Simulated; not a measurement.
**Notes on BeAu**

```
CELL_PARAMETERS angstrom
4.62462 0.00000 0.00000
0.00000 4.62462 0.00000
0.00000 0.00000 4.62462
ATOMIC_POSITIONS crystal
Au 0.15000 0.15000 0.15000
Au 0.35000 0.85000 0.65000
Au 0.65000 0.35000 0.85000
Au 0.85000 0.65000 0.35000
Be 0.84400 0.84400 0.84400
Be 0.65600 0.15600 0.34400
Be 0.34400 0.65600 0.15600
Be 0.15600 0.34400 0.65600
```

Single point with PBE, no spin polarisation. Cutoff 420 eV, PAW datasets, 7×7×7 Γ-centred k mesh, fermi-dirac filling (width 0.1 eV).

(1) What is the formation energy?

(2) What happens at the Fermi level?

(3) Which atom feels the largest force, and which way?

(4) How is the charge shared?

Origin: a database entry at a rescaled volume.

## Answers

(1) -0.12 eV an atom against the elements' usual phases (free molecules for gases, crystals otherwise, with no correction for O₂ or N₂), so it is bound against them; other compounds may still compete. Relaxing would lower it.

(2) It is a metal, with about 1.4 states/eV a cell as the mean within 0.25 eV of the Fermi level.

(3) The largest is on Au3 (and as large on other atoms): 0.17 eV/Å, components (0.10, -0.10, -0.10). It makes 180° with the line to a nearest neighbour, Be7 at 2.45 Å, pointing away from it.

(4) Bader charges in e: Be +1.51, Au -1.51. In the mean Be gives up most and Au takes most.

The run behind this (8 atoms in its input) took 99 s of wall time on one thread (processor not recorded). The program was a development build.
